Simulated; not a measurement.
Input and command of a calculation (plane waves; scalar-relativistic PAW potentials unless the input names others):

```yaml
crystal:
  lattice:
    - [3.1518084855, 0.0, 0.0]
    - [-1.5759042428, 2.7295462163, 0.0]
    - [0.0, 0.0, 10.2768292722]
  atoms:
    - { symbol: Ga, position: [0.3333333333, 0.6666666667, 0.4996483055] }
    - { symbol: Ga, position: [0.3333333333, 0.6666666667, 0.9996483055] }
    - { symbol: Ga, position: [0.6666666667, 0.3333333333, 0.2496483055] }
    - { symbol: Ga, position: [0.6666666667, 0.3333333333, 0.7496483055] }
    - { symbol: "N", position: [0.3333333333, 0.6666666667, 0.1878516945] }
    - { symbol: "N", position: [0.3333333333, 0.6666666667, 0.6878516945] }
    - { symbol: "N", position: [0.6666666667, 0.3333333333, 0.4378516945] }
    - { symbol: "N", position: [0.6666666667, 0.3333333333, 0.9378516945] }
basis:
  ecutwfc: "520 ev"
kpoints:
  mp_grid: { grid: [12, 12, 2] }
hamiltonian:
  xc: lda
scf:
  occupations: { method: gaussian, width: 0.05 }
  max_iter: 60
output:
  forces: true
  eigenvalues: true
  stress: true
```

```bash
dft run input.yaml --threads 1 --pin off --max-ram 2560MiB --backend cpu --events-out ev --progress --plain --runs-dir out
```

Task: What is wrong with this input?

Result: The program refuses it, because of a cutoff in the wrong unit (basis.ecutwfc: 420 → "520 ev"). With the sound run's settings it is accepted.

Abridged log:
```
Error: YAML parse error: error: line 16 column 12: unknown unit factor `ev` — a unit is read by its exact case: `eV` is a unit here, `ev` is not
  --> <input>:16:12
   |
14 |     - { symbol: "N", position: [0.6666666667, 0.3333333333, 0.9378516945] }
15 | basis:
16 |   ecutwfc: "520 ev"
   |            ^ unknown unit factor `ev` — a unit is read by its exact case: `eV` is a unit here, `ev` is not
17 | kpoints:
18 |   mp_grid: { grid: [12, 12, 2] }
   |
```